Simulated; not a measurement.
**Run record: VRu**

VRu is taken as a measured crystal structure (space group Pm-3m), 2 atoms in the cell. Source: COD entry 1527980; the sample's temperature and pressure aren't taken into account, and it need not be the stable phase.

Level of theory: DFT, PBE, PAW, plane waves, scalar-relativistic.

The input:

```yaml
crystal:
  lattice:
    - [3.0, 0.0, 0.0]
    - [0.0, 3.0, 0.0]
    - [0.0, 0.0, 3.0]
  atoms:
    - { symbol: Ru, position: [0.0, 0.0, 0.0], spin: 2.0, spin_axis: [1.328, 1.051, -1.064] }
    - { symbol: V, position: [0.5, 0.5, 0.5], spin: 2.0, spin_axis: [1.627, 0.42, -1.085] }
hamiltonian:
  xc: pbe
  pseudopotentials: { kind: paw }
  noncollinear_xc: multicollinear
basis:
  ecutwfc: 420
kpoints:
  mp_grid: { grid: [7, 7, 7] }
scf:
  occupations: { method: gaussian, width: 0.05 }
  lower_state_search: "off"
  max_iter: 150
  mixing: { preconditioner: ldos }
output:
  forces: true
  stress: true
  write_density: true
  write_potential: true
  elf: true
  volumetric_format: npy
magnetization:
  noncollinear: true
```

Command:
```sh
dft run input.yaml --threads 4 --pin off --max-ram 9216MiB --backend cpu --events-out ev --progress --plain --runs-dir out
```

What the program printed (shortened):

```
Pseudopotentials: kind: paw
Pseudopotential: Ru, paw, valence charge 16, recommended cutoff 420 eV (normal), Ru.paw
Pseudopotential: V, paw, valence charge 13, recommended cutoff 420 eV (normal), V.paw
Functional definition: PBE
Crystal: 2 atoms, lattice volume = 27.000 Å³
Basis set: ecut = 420 eV, 515 PW (Γ), exchange–correlation on 48×48×48 points (8 copies of the dense FFT grid, shifted against one another)
Bands: 38, of which v1, the nominal top of the filled ones, is band 29 counted from 1 (28 counted from 0)
Symmetry: 48 space group operations + 48 with time reversal
Moments: of one size on atoms that these operations exchange, one fixing the others by the rotation that the starting moments gave each, and all in one plane where the starting moments lie in one or along one axis (crystal.symmetry.detect: false holds none)
k-points: 20 of 343
Non-local potential: Ru, projectors of the file, l = 0: 3, l = 1: 2, l = 2: 2, l = 3: 1
Non-local potential: V, projectors of the file, l = 0: 3, l = 1: 2, l = 2: 3, l = 3: 1
Initial density: superposition of atomic densities (chi_scale 0.1, normalization cell)
Starting moments: Σ|m| = 4 μB on 2 of 2 sites
Initial wavefunctions: pseudopotential atomic-orbital guess
Functional: x = pbe(κ = 0.804, μ = 0.2195149727645171), c = pbe(β = 0.06672455060314922)
spin=Noncollinear: LDOS preconditioning applied to the charge; magnetization (m_x, m_y, m_z) channels mix plain (no charge-response kernel on spin).
SCF iter   1: F=—  HF=-8792.230591 eV  |F-HF|=—  |Δ(HF+E_count)|=         —  Δρ=1.71e-1  dr2=1.13e1  dr2_m=2.70e0  ethr=3.10e-3  |M|=1.24e0 ∫|m|=1.30e0 μB  |m|>n=0.0e0 m-floor=0.0e0 τ_xc=1.3e-2 mc-row=0.0e0  β_m=0.30  ⟨swp⟩=4.5  Hψ=2398  notcnv=0
SCF iter   2: F=—  HF=-8791.624666 eV  |F-HF|=—  |Δ(HF+E_count)|=   6.06e-1  Δρ=1.19e-1  dr2=5.59e0  dr2_m=1.49e0  ethr=3.10e-3  |M|=1.07e0 ∫|m|=1.14e0 μB  |m|>n=0.0e0 m-floor=0.0e0 τ_xc=1.1e-2 mc-row=0.0e0  β_m=0.30  ⟨swp⟩=2.2  Hψ=1401  notcnv=0  defer=38
SCF iter   3: F=—  HF=-8791.320431 eV  |F-HF|=—  |Δ(HF+E_count)|=   3.04e-1  Δρ=8.49e-2  dr2=7.84e-1  dr2_m=8.41e-1  ethr=3.10e-3  |M|=9.19e-1 ∫|m|=1.02e0 μB  |m|>n=0.0e0 m-floor=0.0e0 τ_xc=1.0e-2 mc-row=0.0e0  β_m=0.30  ⟨swp⟩=2.1  Hψ=1364  notcnv=0  defer=38
SCF iter   4: F=—  HF=-8791.405358 eV  |F-HF|=—  |Δ(HF+E_count)|=   8.49e-2  Δρ=6.50e-2  dr2=4.74e-2  dr2_m=4.93e-1  ethr=2.70e-3  |M|=8.61e-1 ∫|m|=9.36e-1 μB  |m|>n=0.0e0 m-floor=0.0e0 τ_xc=8.1e-3 mc-row=0.0e0  β_m=0.30  ⟨swp⟩=3.0  Hψ=1451  notcnv=0  defer=36
SCF iter   5: F=—  HF=-8791.468555 eV  |F-HF|=—  |Δ(HF+E_count)|=   6.32e-2  Δρ=4.63e-2  dr2=5.60e-3  dr2_m=2.56e-1  ethr=1.64e-4  |M|=8.56e-1 ∫|m|=9.24e-1 μB  |m|>n=0.0e0 m-floor=0.0e0 τ_xc=6.6e-3 mc-row=0.0e0  β_m=0.30  ⟨swp⟩=2.4  Hψ=1259  notcnv=0  defer=36
SCF iter   6: F=—  HF=-8791.507084 eV  |F-HF|=—  |Δ(HF+E_count)|=   3.85e-2  Δρ=3.59e-2  dr2=4.76e-4  dr2_m=1.54e-1  ethr=1.93e-5  |M|=8.04e-1 ∫|m|=8.76e-1 μB  |m|>n=0.0e0 m-floor=0.0e0 τ_xc=5.5e-3 mc-row=0.0e0  β_m=0.30  ⟨swp⟩=2.0  Hψ=1308  notcnv=0  defer=36
SCF iter   7: F=—  HF=-8791.530067 eV  |F-HF|=—  |Δ(HF+E_count)|=   2.30e-2  Δρ=2.75e-2  dr2=9.53e-5  dr2_m=9.12e-2  ethr=1.64e-6  |M|=7.70e-1 ∫|m|=8.47e-1 μB  |m|>n=0.0e0 m-floor=0.0e0 τ_xc=4.5e-3 mc-row=0.0e0  β_m=0.30  ⟨swp⟩=2.1  Hψ=1392  notcnv=0  defer=33
Mixer restart at iter 7: flushing history
spin-set hold released at iteration 7 (site moments contracting): the magnetisation degrees of freedom join the quasi-Newton model from the next iteration; the mixer history was flushed
SCF iter   8: F=—  HF=-8791.543946 eV  |F-HF|=—  |Δ(HF+E_count)|=   1.39e-2  Δρ=2.17e-2  dr2=1.42e-4  dr2_m=5.67e-2  ethr=3.29e-7  |M|=7.33e-1 ∫|m|=8.19e-1 μB  |m|>n=0.0e0 m-floor=0.0e0 τ_xc=3.8e-3 mc-row=0.0e0  β_m=0.58  ⟨swp⟩=2.0  Hψ=1355  notcnv=0  defer=32
SCF iter   9: F=—  HF=-8791.565964 eV  |F-HF|=—  |Δ(HF+E_count)|=   2.20e-2  Δρ=5.97e-3  dr2=3.20e-4  dr2_m=3.19e-3  ethr=3.29e-7  |M|=5.89e-1 ∫|m|=7.30e-1 μB  |m|>n=0.0e0 m-floor=0.0e0 τ_xc=2.0e-3 mc-row=0.0e0  β_m=0.47  ⟨swp⟩=3.0  Hψ=1686  notcnv=0  defer=33
SCF iter  10: F=—  HF=-8791.567418 eV  |F-HF|=—  |Δ(HF+E_count)|=   1.45e-3  Δρ=2.98e-3  dr2=4.50e-4  dr2_m=9.19e-4  ethr=3.29e-7  |M|=5.43e-1 ∫|m|=7.22e-1 μB  |m|>n=0.0e0 m-floor=0.0e0 τ_xc=1.1e-3 mc-row=0.0e0  β_m=0.73  ⟨swp⟩=2.0  Hψ=1369  notcnv=0  defer=33
SCF iter  11: F=—  HF=-8791.567891 eV  |F-HF|=—  |Δ(HF+E_count)|=   4.74e-4  Δρ=1.77e-3  dr2=6.53e-5  dr2_m=3.55e-4  ethr=3.29e-7  |M|=5.16e-1 ∫|m|=7.11e-1 μB  |m|>n=0.0e0 m-floor=0.0e0 τ_xc=9.0e-4 mc-row=0.0e0  β_m=0.71  ⟨swp⟩=2.0  Hψ=1306  notcnv=0  defer=33
SCF iter  12: F=—  HF=-8791.568072 eV  |F-HF|=—  |Δ(HF+E_count)|=   1.81e-4  Δρ=9.75e-4  dr2=3.28e-5  dr2_m=9.52e-5  ethr=2.25e-7  |M|=5.18e-1 ∫|m|=7.03e-1 μB  |m|>n=0.0e0 m-floor=0.0e0 τ_xc=2.6e-4 mc-row=0.0e0  β_m=0.85  ⟨swp⟩=2.0  Hψ=1240  notcnv=0  defer=35
SCF iter  13: F=—  HF=-8791.568146 eV  |F-HF|=—  |Δ(HF+E_count)|=   7.37e-5  Δρ=3.56e-4  dr2=8.95e-6  dr2_m=1.41e-5  ethr=1.13e-7  |M|=5.10e-1 ∫|m|=6.89e-1 μB  |m|>n=0.0e0 m-floor=0.0e0 τ_xc=1.0e-4 mc-row=0.0e0  β_m=0.93  ⟨swp⟩=2.0  Hψ=1295  notcnv=0  defer=35
SCF iter  14: F=—  HF=-8791.568159 eV  |F-HF|=—  |Δ(HF+E_count)|=   1.32e-5  Δρ=2.39e-4  dr2=5.72e-6  dr2_m=5.29e-6  ethr=3.09e-8  |M|=5.06e-1 ∫|m|=6.81e-1 μB  |m|>n=0.0e0 m-floor=0.0e0 τ_xc=6.3e-5 mc-row=0.0e0  β_m=0.96  ⟨swp⟩=2.0  Hψ=1308  notcnv=0  defer=36
SCF iter  15: F=—  HF=-8791.568167 eV  |F-HF|=—  |Δ(HF+E_count)|=   7.92e-6  Δρ=1.34e-4  dr2=9.83e-7  dr2_m=1.65e-6  ethr=1.97e-8  |M|=5.02e-1 ∫|m|=6.73e-1 μB  |m|>n=0.0e0 m-floor=0.0e0 τ_xc=1.3e-5 mc-row=0.0e0  β_m=0.98  ⟨swp⟩=2.0  Hψ=1302  notcnv=0  defer=36
SCF iter  16: F=—  HF=-8791.568169 eV  |F-HF|=—  |Δ(HF+E_count)|=   1.98e-6  Δρ=7.61e-5  dr2=1.19e-7  dr2_m=5.93e-7  ethr=3.39e-9  |M|=5.00e-1 ∫|m|=6.69e-1 μB  |m|>n=0.0e0 m-floor=0.0e0 τ_xc=2.0e-5 mc-row=0.0e0  β_m=0.88  ⟨swp⟩=2.0  Hψ=1023  notcnv=0  defer=36
iter 17 did not close the SCF: its close was put off for a magnetic moment that had not settled (scf_convergence_deferred on its scf_iter line)
SCF iter  17: F=-8791.568170 eV  HF=-8791.568170 eV  |F-HF|=3.39e-8  |Δ(HF+E_count)|=   1.37e-6  Δρ=2.67e-5  dr2=3.59e-9  dr2_m=6.78e-8  ethr=3.45e-10  |M|=4.97e-1 ∫|m|=6.65e-1 μB  |m|>n=0.0e0 m-floor=0.0e0 τ_xc=2.3e-6 mc-row=0.0e0  β_m=0.94  ⟨swp⟩=12.1  Hψ=4814  notcnv=0
iter 18 did not close the SCF: its close was put off for a magnetic moment that had not settled (scf_convergence_deferred on its scf_iter line)
SCF iter  18: F=-8791.568171 eV  HF=-8791.568171 eV  |F-HF|=5.99e-9  |Δ(HF+E_count)|=   2.33e-7  Δρ=1.02e-5  dr2=1.18e-8  dr2_m=1.05e-8  ethr=1.24e-11  |M|=4.95e-1 ∫|m|=6.62e-1 μB  |m|>n=0.0e0 m-floor=0.0e0 τ_xc=1.2e-6 mc-row=0.0e0  β_m=0.97  ⟨swp⟩=5.2  Hψ=4382  notcnv=0
iter 19 did not close the SCF: its close was put off for a magnetic moment that had not settled (scf_convergence_deferred on its scf_iter line)
SCF iter  19: F=-8791.568171 eV  HF=-8791.568171 eV  |F-HF|=8.37e-10  |Δ(HF+E_count)|=   2.39e-8  Δρ=3.51e-6  dr2=7.90e-11  dr2_m=1.45e-9  ethr=1.24e-11  |M|=4.94e-1 ∫|m|=6.61e-1 μB  |m|>n=0.0e0 m-floor=0.0e0 τ_xc=2.8e-7 mc-row=0.0e0  β_m=0.87  ⟨swp⟩=4.9  Hψ=4190  notcnv=0
SCF iter  20: F=-8791.568171 eV  HF=-8791.568171 eV  |F-HF|=9.09e-12  |Δ(HF+E_count)|=   1.92e-9  Δρ=1.42e-6  dr2=9.54e-11  dr2_m=1.84e-10  ethr=1.00e-12  |M|=4.94e-1 ∫|m|=6.61e-1 μB  |m|>n=0.0e0 m-floor=0.0e0 τ_xc=6.6e-8 mc-row=0.0e0  ⟨swp⟩=4.0  Hψ=3811  notcnv=0
SCF 1 converged in 20 iterations: F = -8791.568171 eV  dr2 = 9.54e-11
  greatest PAW one-centre occupation: 1.000 electrons in one spin orbital (limit 2), on the V atom at site 1 (counted from 0), in its partial waves of l = 0
SCF converged after 20 iterations
Magnetization: |M| = 0.4940 μB,  M = (+0.4116, +0.0675, -0.2647) μB
Absolute magnetization: 0.6610 μB (∫|m|, with the PAW one-centre terms)
  site 0: m = (-0.0647, -0.0106, +0.0416) μB, |m| = 0.0777 μB  (R = 1.07 Å)
  site 1: m = (+0.4302, +0.0706, -0.2767) μB, |m| = 0.5163 μB  (R = 1.07 Å)
Free energy (F): -8791.568171 eV
Harris-Foulkes:  -8791.568171 eV  (|F-HF|=9.09e-12)
Internal energy: -8791.564051 eV  (E = F + TS)
E sigma→0 (E₀):  -8791.566111 eV
Entropy (-TS):   -0.004119 eV (-2.060 meV/atom)
Fermi energy:    20.728673 eV
--- Per-component energies (eV) ---
  E_band       = -207.720541
  E_kinetic    = 850.571680
  E_local      = -2167.948056  (includes V_loc(G=0)·N_el)
  E_nonlocal   = 296.243644
  E_hartree    = 818.385007
  E_xc         = -321.523240
  E_vxc        = -405.286915  (∫ρ·V_xc dr)
  E_paw        = -4572.687831  (= ΣΔE_a)
  E_vpaw       = -418.070894  (= ΣTr[D̂ρ^β])
  E_aug_tail   = 0.000085  (compensation charges beyond the density's cutoff)
  E_ewald      = -3694.605340
  E_smearing   = -0.004119  (= −TS)
  E_closure    = 0.000000  (closes the sum)
  Σ components = -8791.568171   (vs F -8791.568171, Δ=0.00e0)
--- Forces (eV/Å), atoms counted from 1 ---
  atom   1  Ru    -0.00000000     0.00000000     0.00000000
  atom   2  V     -0.00000000     0.00000000     0.00000000
  max |Σ_I F_I| component: 2.80e-29 eV/Å
--- Stress (GPa, compression-positive) ---
        1.759706       0.000000       0.000000
        0.000000       1.759706       0.000000
        0.000000       0.000000       1.759706
  P = ⅓ Tr σ = 1.7597 GPa (17.597 kbar)
--- Band table (eV; the first three rows and the last of 20) ---
  k-point 0: bands = ["-52.5027", "-52.4425", "-44.3347", "-43.7996", "-22.4366", "-22.4366", "-22.4366", "-22.3748", "-22.3748", "-22.3748", "-18.0643", "-18.0643", "-18.0643", "-17.5368", "-17.5368", "-17.5368", "12.7302", "12.8297", "15.0781", "15.0781", "15.1342", "15.1342", "18.6037", "18.6037", "18.6037", "18.7296", "18.7296", "18.7296", "21.3030", "21.3030", "21.5272", "21.5272", "22.7810", "22.7810", "22.7810", "23.1856", "23.1856", "23.1856"]
  k-point 1: bands = ["-52.4996", "-52.4394", "-44.3329", "-43.7977", "-22.4683", "-22.4302", "-22.4302", "-22.4059", "-22.3677", "-22.3677", "-18.1015", "-18.0681", "-18.0681", "-17.5742", "-17.5401", "-17.5401", "13.1586", "13.2578", "15.2900", "15.3419", "15.3891", "15.4475", "18.5606", "18.5606", "18.6664", "18.6664", "18.7618", "18.8776", "20.9400", "21.1641", "21.4360", "21.6599", "22.1474", "22.1474", "22.5545", "22.5575", "22.5575", "22.9678"]
  k-point 2: bands = ["-52.4925", "-52.4322", "-44.3288", "-43.7935", "-22.5389", "-22.4755", "-22.4156", "-22.4156", "-22.3518", "-22.3518", "-18.1843", "-18.0769", "-18.0769", "-17.6575", "-17.5474", "-17.5474", "14.2821", "14.3731", "15.8842", "15.9185", "16.1371", "16.2140", "18.5022", "18.5022", "18.5488", "18.5488", "19.2037", "19.2785", "20.0141", "20.2469", "21.0190", "21.0190", "21.4712", "21.4712", "21.7743", "21.9615", "21.9850", "22.4125"]
  k-point 19: bands = ["-52.4590", "-52.3986", "-44.2956", "-43.7595", "-22.5707", "-22.5657", "-22.5657", "-22.5071", "-22.5013", "-22.5013", "-18.2207", "-18.2207", "-18.2118", "-17.6937", "-17.6937", "-17.6856", "16.3601", "16.3836", "16.5878", "16.5878", "16.5916", "16.5916", "18.3311", "18.3311", "18.3495", "18.6694", "18.6694", "18.7056", "21.1084", "21.1084", "21.1437", "21.1437", "22.1007", "22.1007", "22.4623", "22.4623", "27.9643", "28.1909"]
```

A small moment in a metal is sensitive to the mesh and the smearing. With one magnetic atom in the cell its copies can only be parallel; orders in a larger cell may lie lower. The program warns that the starting moments weren't kept.

The run took 4.8 s on 4 threads of Intel(R) Xeon(R) CPU @ 2.60GHz (Ice Lake), with other jobs on the host, peak memory 0.43 GiB.
